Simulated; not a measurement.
# ScPd₃: pressure against volume

ScPd₃, Pm-3m, a = 3.943 Å. The structure is a COD entry; whether it is the stable form wasn't checked. The program: PBEsol, PAW, 420 eV, Γ-centred 10×10×10 mesh on 4 atoms, Gaussian smearing 0.10 eV; no spin polarisation. Symmetry fixes shape and atoms, so the cell is only scaled; pressure is positive in compression.

```tsv
V (Å³/atom)	P (GPa)
14.405	?
14.865	5.54
15.324	0.01
15.784	-4.61
16.244	-8.47
```

Q: Take V0 = 15.324 Å³/atom, count pressures from its P0 = 0.01 GPa, fit the third-order Birch–Murnaghan form to the other rows, and predict the missing pressure.

A: With the Eulerian strain f = ½[(V0/V)^(2/3) − 1] and y = (P − P0)/[3f(1 + 2f)^(5/2)], the form is the line y = B0 + 1.5 B0 (B0′ − 4) f. Rows (f, y): 0.01024, 171.1; -0.00976, 165.8; -0.01906, 163.4. Means f = -0.006193, y = 166.77; Σ(Δf)² = 0.0004483, ΣΔfΔy = 0.1180; the slope is their ratio. y = 168.4 + 263.1 f GPa, so B0 = 168.4 GPa and B0′ = 4 + 2 × (263.1)/(3 × 168.4) = 5.04. At V = 14.405, f = 0.02105, y = 173.94 and P = 12.19 GPa. The run gave 12.15 GPa, so the fit is 0.04 GPa too high, a small miss on the scale of the series. The form still works here, 33 % of the fitted range beyond its end.

Wall-clock times with 4 atoms in the input, where recorded: PBEsol single point (7 runs), 5.9 to 7.4 s each; PBEsol cell relaxation, 41 s. They ran on one thread of Arm Neoverse V1. Each time covers all that its run computed. The hosts were shared, so the times are rough. The program was a development build.
